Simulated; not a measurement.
**AlGaP2: from supercell energies to defect levels (Al on the Ga site)**

Computed with an electronic-structure code, DFT PBE, scalar-relativistic, plane waves, PAW. Run with 420 eV cutoff, 2×2×2 k-mesh, shifted by half a step, Gaussian smearing of 0.01 eV, collinear spin in charge +1, -1 alone.

Host crystal, relaxed:

```
CELL_PARAMETERS angstrom
3.89608 0.00000 0.00000
0.00000 3.89608 0.00000
0.00000 0.00000 5.50200
ATOMIC_POSITIONS crystal
Al 0.50000 0.50000 0.50000
Ga 0.00000 0.00000 0.00000
P 0.00000 0.50000 0.25116
P 0.50000 0.00000 0.74884
```

The Al on the Ga site was set at (0.000, 0.000, 0.000) of the host cell, in a supercell of 32 sites (668 Å³), relaxed at fixed cell in each charge q, from a start with the atoms near it displaced at random. The host's Kohn–Sham gap is 1.63 eV and its static dielectric constant 11.6 (mean). For each charge: the supercell's free energy over the neutral one with q electrons exchanged at the valence band top, F(q) − F(0) + qE_v; the image-charge term; and the term that aligns the potential far from the defect with the host's.

```tsv
q	F(q) − F(0) + qE_v (eV)	image charge (eV)	alignment (eV)
+1	0.606	0.205	-0.186
0	0.000	0.000	0.000
-1	1.684	0.205	0.026
```

Problem. Add the terms and find the levels between neighbouring charges, ε(q/q′) = [A(q′) − A(q)]/(q − q′), with and without the two corrections.

Solution. A(q): 0.625 eV for +1, 0.000 eV for 0, 1.915 eV for -1.
| level | corrected (eV over E_v) | uncorrected (eV) |
| --- | --- | --- |
| (+1/0) | -0.63 | -0.61 |
| (0/-1) | 1.92 | 1.68 |

As a check, a point charge in a simple cubic cell of this volume has q²αe²/(2εL) = 0.202 q² eV (e² = 14.40 eV Å, α = 2.837, L = 8.74 Å); the shape of the real cell can change it somewhat. The term grows as q², so it pushes donor levels down and acceptor levels up. The program doubts the alignment for q = +1, -1, so levels beside it are uncertain by about that term.

Problem. Which of these charges is lowest with the Fermi level at the valence band top, at mid-gap and at the conduction band bottom?

Solution. The line A(q) + qE_F that lies lowest gives the charge: 0 at E_F = 0.00 eV, 0 at E_F = 0.82 eV, 0 at E_F = 1.63 eV. (+1/0) and (0/-1) fall outside this Kohn–Sham gap, so the change of charge isn't reached within it; the real gap is usually wider and may hold a localised level, while a level that comes from a carrier in the host's bands only marks the band edge and moves with it. In charge +1, -1 the cell has partly filled levels, from a carrier spread over the host's bands, a defect level that the small cell broadens into a band, or a degenerate defect level, so the levels beside it are doubtful. In charge +1 the extra carrier may sit in the host's bands, sampled away from their edge; a term of -0.62 eV would put the level beside it at that edge (it also undoes corrections that don't apply to a spread carrier) and isn't included above. In charge -1 the extra carrier may sit in the host's bands, sampled away from their edge; a term of -0.28 eV would put the level beside it at that edge (it also undoes corrections that don't apply to a spread carrier) and isn't included above. Charges beyond those computed could lie lower near the band edges.

Problem. The neutral defect forms at -0.41 eV with atoms taken from and returned to the elements. What are the formation energies at those three Fermi levels, and what share of sites would hold the defect at 1200 K with E_F at mid-gap, if the host still stood at that temperature?

Solution. E_f = E_f(0) + A(q) + qE_F = -0.41, -0.41, -0.41 eV. With E_f this low the dilute formula fails: it would go in as a solid solution, not as isolated defects, or these chemical potentials lie outside the host's range of stability. Both elements stand at their elemental potentials, a limit that the host or competing compounds often put out of reach. The small cell and the narrow Kohn–Sham gap leave errors of tenths of an eV or more.

Timing: 7 of the runs behind this took 1.9 s to 4 min of wall time each (median 28 s), on 1 to 4 threads of Arm Neoverse V2 or Intel Xeon Platinum 8488C (Sapphire Rapids), where recorded. For example: PBE single point, 7.1 s on 4 threads; PBE relaxation (3 runs), 54 s to 4 min each on 4 threads. Launch command of the longest: `dft run input.yaml --threads 4 --pin off --max-ram 10240MiB --backend cpu --events-out ev --progress --plain --runs-dir out`. The times give a sense of scale, and aren't a controlled comparison. Some machines were shared, so the times are rough. The program was a development build.
